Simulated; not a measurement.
Space group Pm-3m (No. 221). a = 3.155 Å, b = 3.155 Å, c = 3.155 Å, α = 90.00°, β = 90.00°, γ = 90.00°
```tsv
atom	site	symmetry	x	y	z
Ta	1b	m-3m	0.5000	0.5000	0.5000
Ru	1a	m-3m	0.0000	0.0000	0.0000
```

Equation of state of this TaRu structure (not necessarily the ground state), with shape and atoms relaxed at each volume where symmetry leaves them free. It has no gap at any of these volumes. Theory: DFT r2SCAN, scalar-relativistic, plane waves, PAW.

Settings: cutoff 500 eV, Γ-centred mesh 14×14×14 on the computed 2-atom cell, Gaussian smearing of 0.10 eV; no spin polarisation.

```json
{"V (Å³/atom)": "13.816", "E − E(largest V) (meV/atom)": "122.28", "P (GPa)": "44.52"}
{"V (Å³/atom)": "14.287", "E − E(largest V) (meV/atom)": "12.56", "P (GPa)": "30.68"}
{"V (Å³/atom)": "14.758", "E − E(largest V) (meV/atom)": "-59.50", "P (GPa)": "18.79"}
{"V (Å³/atom)": "15.229", "E − E(largest V) (meV/atom)": "-99.20", "P (GPa)": "8.64"}
{"V (Å³/atom)": "15.700", "E − E(largest V) (meV/atom)": "-111.39", "P (GPa)": "-0.02"}
{"V (Å³/atom)": "16.171", "E − E(largest V) (meV/atom)": "-100.04", "P (GPa)": "-7.44"}
{"V (Å³/atom)": "16.642", "E − E(largest V) (meV/atom)": "-68.51", "P (GPa)": "-13.78"}
{"V (Å³/atom)": "17.270", "E − E(largest V) (meV/atom)": "0.00", "P (GPa)": "-20.82"}
```

Task: Fit a third-order Birch–Murnaghan equation to E(V).

Result: V0 = 15.70 Å³/atom, B0 = 267 GPa, B0' = 4.2.

Spin-orbit coupling is left out, which matters for the bands of heavy elements.

Wall-clock times with 2 atoms in the input, where recorded: r2SCAN single point (4 runs), 7.8 to 9.7 s each; r2SCAN cell relaxation, 45 s. They ran on one thread of Arm Neoverse V2. Launch command: `dft run input.yaml --threads 1 --pin off --max-ram 2560MiB --backend cpu --events-out ev --progress --plain --runs-dir out`. The times give a sense of scale, and aren't a controlled comparison. The hosts were shared with other jobs. The program was a development build.
